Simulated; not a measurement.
**HfOs single point**

input.yaml

```yaml
crystal:
  lattice:
    - [3.22414, 0.0, 0.0]
    - [0.0, 3.22414, 0.0]
    - [0.0, 0.0, 3.22414]
  atoms:
    - { symbol: Os, position: [0.5, 0.5, 0.5] }
    - { symbol: Hf, position: [0.0, 0.0, 0.0] }
  symmetry: { tolerance: 0.0003 }
kpoints:
  mp_grid: { grid: [10, 10, 10], shift: [0, 0, 0] }
  band_path:
    path:
      - [0.0, 0.0, 0.0]
      - [0.0, 0.5, 0.0]
      - [0.5, 0.5, 0.0]
      - [0.0, 0.0, 0.0]
      - [0.5, 0.5, 0.5]
      - [0.0, 0.5, 0.0]
    npoints: 10
magnetization:
  spin_polarized: false
scf:
  occupations: { method: fermi_dirac }
  lower_state_search: "off"
  max_iter: 200
hamiltonian:
  pseudopotentials: { kind: paw }
  xc: pbe
basis:
  ecutwfc: 420
  fft_grid_basis: typed
output:
  forces: true
  stress: true
  eigenvalues: true
  bader: true
  populations: true
  elf: true
  write_potential: true
  volumetric_format: npy
  dos:
    e_range: [-12, 8]
    de: 0.05
    projected: { site_lists: { Hf: [Hf], Os: [Os] } }
checkpoint:
  read: saved_state
```

The run starts from an earlier solution of this cell. 

Excerpt of what it printed:

```
Pseudopotentials: kind: paw
Pseudopotential: Os, paw, valence charge 16, recommended cutoff 420 eV (normal), Os.paw
Pseudopotential: Hf, paw, valence charge 26, recommended cutoff 420 eV (normal), Hf.paw
Functional definition: PBE
  exchange = pbe_x(kappa = kappa, mu = beta*pi^2/3)
  correlation = pbe_c(beta = beta)
Crystal: 2 atoms, lattice volume = 33.515 Å³
Basis set: ecut = 420 eV, 691 PW (Γ), exchange–correlation on 48×48×48 points (8 copies of the dense FFT grid, shifted against one another)
Bands: 26, of which v1, the nominal top of the filled ones, is band 21 counted from 1 (20 counted from 0)
Symmetry: 48 space group operations
Space group: Pm-3m (ITA 221), of the structure as read, at distance tolerance 9.7e-4 Å
k-points: 56 of 1000
Initial density: read from a saved state, or passed on in memory by an earlier SCF of this step, an earlier step, the calling program or the single point that the run made first
Functional: x = pbe(κ = 0.804, μ = 0.2195), c = pbe(β = 0.0667)
SCF iter   1: F=—  Δρ=5.43e-3  dr2=1.57e-2
SCF iter   2: F=—  Δρ=3.28e-3  dr2=6.01e-3
SCF iter   3: F=—  Δρ=6.09e-4  dr2=1.99e-4
SCF iter   4: F=—  Δρ=4.00e-4  dr2=3.72e-5
SCF iter   5: F=—  Δρ=6.48e-5  dr2=6.71e-7
SCF iter   6: F=-27107.2038 eV  Δρ=9.19e-6  dr2=1.53e-8
Free energy (F): -27107.2038 eV
Harris-Foulkes:  -27107.2038 eV  (|F-HF|=1.34e-8)
Internal energy: -27107.1928 eV  (E = F + TS)
E sigma→0 (E₀):  -27107.1983 eV
Entropy (-TS):   -0.0110 eV (-5.476 meV/atom)
Fermi energy:    24.2272 eV
--- Per-component energies (eV) ---
  E_band       = 62.0616
  E_kinetic    = 990.2885
  E_local      = -5555.2328  (includes V_loc(G=0)·N_el)
  E_nonlocal   = -1245.0195
  E_hartree    = 2607.6044
  E_xc         = -568.6797
  E_vxc        = -552.6906  (∫ρ·V_xc dr)
  E_paw        = -15941.0866  (= ΣΔE_a)
  E_vpaw       = 1209.5084  (= ΣTr[D̂ρ^β])
  E_aug_tail   =  0.0000  (compensation charges beyond the density's cutoff)
  E_ewald      = -7395.0670
  E_smearing   = -0.0110  (= −TS)
--- Stress (GPa, compression-positive) ---
        7.7291       0.0000       0.0000
        0.0000       7.7291       0.0000
        0.0000       0.0000       7.7291
  P = ⅓ Tr σ = 7.7291 GPa (77.291 kbar)
--- Bader charges: 2 sites ---
  site symbol  charge [e]  shift [e]
     0     Os     -1.5627     0.0010
     1     Hf      1.5627     0.0010
```

Total energies depend on the potentials used, so only differences within one code and one set of settings carry meaning.

Origin: a database entry at a rescaled volume.

Run time: the run behind this (2 atoms in its input) took 11 s of wall time on one thread (processor not recorded). The program was a development build.
